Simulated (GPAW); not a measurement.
## LaGaO3 in GPAW: convergence with smearing width (eV)

Input of the first run (smearing width (eV) 0.5); the others differ in this setting and in those tied to it:

File run.py:

```python
from ase import Atoms
from ase.dft.bandgap import bandgap
from ase.io import write
from ase.units import GPa
from gpaw import GPAW, PW

atoms = Atoms(['La', 'Ga', 'O', 'O', 'O'],
              cell=[[3.913456, 0.0, 0.0],
                    [0.0, 3.913456, 0.0],
                    [0.0, 0.0, 3.913456]],
              scaled_positions=[[0.5, 0.5, 0.5],
                                [0.0, 0.0, 0.0],
                                [0.5, 0.0, 0.0],
                                [0.0, 0.0, 0.5],
                                [0.0, 0.5, 0.0]],
              pbc=True)

calc = GPAW(mode=PW(800),
            xc='PBE',
            kpts={'size': (5, 5, 5), 'gamma': True},
            occupations={'name': 'methfessel-paxton', 'width': 0.5, 'order': 1},
            nbands=33,
            convergence={'density': 1e-05, 'energy': 1e-05},
            maxiter=100,
            txt='gpaw.txt')
atoms.calc = calc
energy = atoms.get_potential_energy()
forces = atoms.get_forces()
stress = atoms.get_stress()
calc.write('gs.gpw')
write('result.traj', atoms)
print(f'Energy: {energy:.6f} eV')
print('Forces (eV/A):')
print(forces.round(4))
print('Stress (GPa):', (stress / GPa).round(3))
print('Fermi level:', round(calc.get_fermi_level(), 4), 'eV')
print(f'Gap: {bandgap(calc)[0]:.4f} eV, direct: {bandgap(calc, direct=True)[0]:.4f} eV')
```

Potentials or basis: GPAW PAW data sets (gpaw-data 1.2.1), pw.

Command:

```sh
$ OMP_NUM_THREADS=1 python run.py
```

The cell comes from a database or a generator and needn't be the stable form of this composition.

Hardware: 1 thread of Arm Neoverse V2, on a shared host.

Q: The values tried are 0.5, 0.3, 0.2, 0.15, 0.1, 0.05, 0.025, 0.01, loosest first. From which on does the energy stay within 1 meV/atom of the tightest run that finished?

A: From 0.2 on.

```csv
smearing width (eV),"energy less the tightest run, at zero smearing (meV/atom)",pressure (GPa),SCF cycles,CPU time (s),peak memory (GiB)
0.5,2.09,3.76,10,21,0.21
0.3,1.08,3.82,10,21,0.21
0.2,0.73,3.82,10,21,0.21
0.15,0.51,3.82,10,21,0.21
0.1,0.00,3.81,10,21,0.21
0.05,0.00,3.81,10,21,0.21
0.025,0.00,3.81,10,21,0.21
0.01,0.00,3.81,10,21,0.21
```

Against the tightest run, the pressure stays within 0.1 GPa from 0.5 on. The tightest run that finished is the yardstick and may itself not be fully converged.

Caveat, for the tightest run too: one-centre terms of the f shell are cut off; this smearing can pin the Fermi level at a band edge; spin-orbit coupling is left out, which moves the levels of the heavy elements; an odd mesh through Γ misses points on the zone boundary, where band edges often lie.
